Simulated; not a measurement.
# How far is PAW off for NaF?

```
Na F
1.0
     0.00000    2.32330    2.32330
     2.32330    0.00000    2.32330
     2.32330    2.32330    0.00000
Na F
1 1
Direct
  0.00000 0.00000 0.00000
  0.50000 0.50000 0.50000
```

Atom numbers follow the list: Na1, F2.

The cell is a measured one (Crystallography Open Database entry 9007459); the temperature and pressure of the measurement aren't taken into account, and nothing was relaxed.

Methods: DFT, PBE, PAW with the program's default frozen-core files, scalar-relativistic; DFT, PBE, all-electron LAPW, scalar-relativistic.

For PAW: a Γ-centred 10×10×10 k mesh, Fermi–Dirac smearing of 0.02 eV, cutoff 420 eV, no spin polarisation. LAPW targets a basis error of 0.5 meV/atom. The runs share mesh, smearing and spin set-up. Plane-wave (PAW) pressures include the program's estimate of the Pulay term.

Stress and pressure are positive in compression.

Levels count from the top of the valence band.

PAW results:

```tsv
quantity	PAW
pressure (GPa)	1.70
band gap (eV)	6.272
highest filled level at X (eV)	-0.399
lowest empty level at X (eV)	13.088
highest filled level at U (eV)	-0.363
lowest empty level at U (eV)	12.794
highest filled level at Γ (eV)	0.000
lowest empty level at Γ (eV)	6.272
```

Q: What does LAPW (all electrons) give for the same quantities?

A: 
```csv
quantity,LAPW
pressure (GPa),1.72
band gap (eV),6.266
highest filled level at X (eV),-0.400
lowest empty level at X (eV),13.093
highest filled level at U (eV),-0.364
lowest empty level at U (eV),12.796
highest filled level at Γ (eV),0.000
lowest empty level at Γ (eV),6.266
```

Of two timed runs behind this (inputs of 2 atoms), the shorter took 7.8 s of wall time and the longer 11 s, on one thread (processor not recorded). Launch command: `dft run input.yaml --threads 1 --pin off --max-ram 2048MiB --backend cpu --events-out ev --progress --plain --runs-dir out`. The program was a development build.
